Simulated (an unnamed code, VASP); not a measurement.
**Two plane-wave programs on HgSe**

INCAR

```
PREC = Accurate
ENCUT = 520
EDIFF = 1E-6
ISMEAR = 0
SIGMA = 0.028000000000000004
LREAL = F
LASPH = T
NELM = 80
ALGO = Fast
ISIF = 2
LWAVE = F
LCHARG = T
GGA = PE
LELF = T
LVHAR = T
```

File KPOINTS:

```
Automatic mesh
0
Gamma
  8 8 8
```

POSCAR

```
HgSe
1.0
    0.0000000000      3.0390000000      3.0390000000
    3.0390000000      0.0000000000      3.0390000000
    3.0390000000      3.0390000000      0.0000000000
Hg Se
1 1
Direct
    0.0000000000      0.0000000000      0.0000000000
    0.7500000000      0.7500000000      0.7500000000
```

The input input.yaml:

```yaml
crystal:
  lattice:
    - [0.0, 3.039, 3.039]
    - [3.039, 0.0, 3.039]
    - [3.039, 3.039, 0.0]
  atoms:
    - { symbol: Hg, position: [0.0, 0.0, 0.0] }
    - { symbol: Se, position: [0.75, 0.75, 0.75] }
hamiltonian:
  xc: pbe
  pseudopotentials: { kind: paw }
kpoints:
  mp_grid: { grid: [8, 8, 8] }
scf:
  occupations: { method: gaussian, width: 0.028 }
output:
  forces: true
  stress: true
  eigenvalues: true
```

Alike in both runs: task single point; functional PBE; k mesh 8 × 8 × 8; occupations gaussian, width 0.028 eV; no spin polarisation.

|  | VASP | unnamed code |
| --- | --- | --- |
| version | VASP 6.6.1 | unnamed code |
| potentials or method | VASP PAW PBE potentials, release 64 (Hg, Se) | unnamed-code PAW |
| plane-wave cutoff (eV) | 520 | 420 |
| valence electrons in the cell | 18 | 36 |

|  | VASP | unnamed code | unnamed code less VASP |
| --- | --- | --- | --- |
| gap on the k mesh at the Fermi level (eV) | none | none | - |
| pressure (GPa) | 5.0 | 4.7 | -0.30 |

A gap of «none» marks a metal or a gap that the smearing closes. The two sets of potentials don't hold the same shells in valence.

Spin-orbit coupling is left out, which matters for the levels of Hg.

How long it took:

|  | VASP | unnamed code |
| --- | --- | --- |
| wall time | not given | 3.4 s |
| run on | 1 core | 2 threads |
| processor | Intel Xeon Platinum 8488C (Sapphire Rapids) | Intel Xeon at 2.5 GHz (Skylake/Cascade Lake) |
| launch command | `mpirun -np 1 vasp_std > vasp.out` | `dft run input.yaml --threads 2 --pin off --max-ram 5632MiB --backend cpu --events-out ev --progress --plain --runs-dir out` |

Each run was timed once on a shared host, so it is rough. A run may also have computed things that aren't shown. The unnamed code was a development build. These times show the scale of the cost.
